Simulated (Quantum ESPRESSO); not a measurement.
The system is NiO2.

```
CELL_PARAMETERS angstrom
2.79878 0.00000 0.00000
-1.39939 2.42382 0.00000
0.00000 0.00000 4.61827
ATOMIC_POSITIONS crystal
Ni 0.00000 0.00000 0.50000
O 0.33333 0.66667 0.29396
O 0.66667 0.33333 0.70604
```

The cell comes from a database or a generator and needn't be the stable form of this composition.

* Program: Quantum ESPRESSO 7.5
* Task: single point
* Functional: PBE
* Potentials or basis: SSSP 1.3 efficiency PBE
* Cutoff: 748 eV
* Density cutoff: 5987 eV
* k mesh: 11 × 11 × 6
* Occupations: fermi-dirac, width 0.05 eV
* Spin: collinear spin, ferromagnetic start
* Starting moments: [1.0, 0.0, 0.0] μB

On this cell: pressure 3.0 GPa; largest force 0.014 eV/Å; net moment 0.00 μB per cell; band gap on the k mesh 0.98 eV, indirect (least direct gap 1.23 eV).

The same run follows on a disturbed copy (atoms moved at random, drawn with an rms of 0.05 Å):

```xyz
3
Lattice="2.7988 0.0000 0.0000 -1.3994 2.4238 0.0000 0.0000 0.0000 4.6183" Properties=species:S:1:pos:R:3 pbc="T T T"
Ni    0.0220    0.0614    2.2762
O    -0.0335    1.6436    1.3483
O     1.4425    0.8056    3.2880
```

What changes?

The energy moves by +28.4 meV/atom; pressure 1.5 GPa; largest force 1.707 eV/Å; net moment 0.00 μB per cell; band gap on the k mesh 0.87 eV, indirect (least direct gap 1.13 eV).

Forces in eV/Å, atoms in the order of the input:
```
Ni  -0.437 -1.044  1.279
O    0.736  0.393 -0.387
O   -0.299  0.651 -0.892
```

Stress tensor (GPa, compression positive):
```
 3.09 -1.91 -4.97
-1.91  2.64  1.48
-4.97  1.48 -1.16
```

Caveats: an odd mesh through Γ misses points on the zone boundary, where band edges often lie.

Of two timed runs behind this (PBE single point; inputs of 3 atoms), the shorter needed 3.2 min of wall time and the longer 13 min, on 2 threads of Intel Xeon Platinum 8375C (Ice Lake). Launch command: `OMP_NUM_THREADS=2 pw.x -in pw.in > pw.out`. The hosts were shared with other jobs.
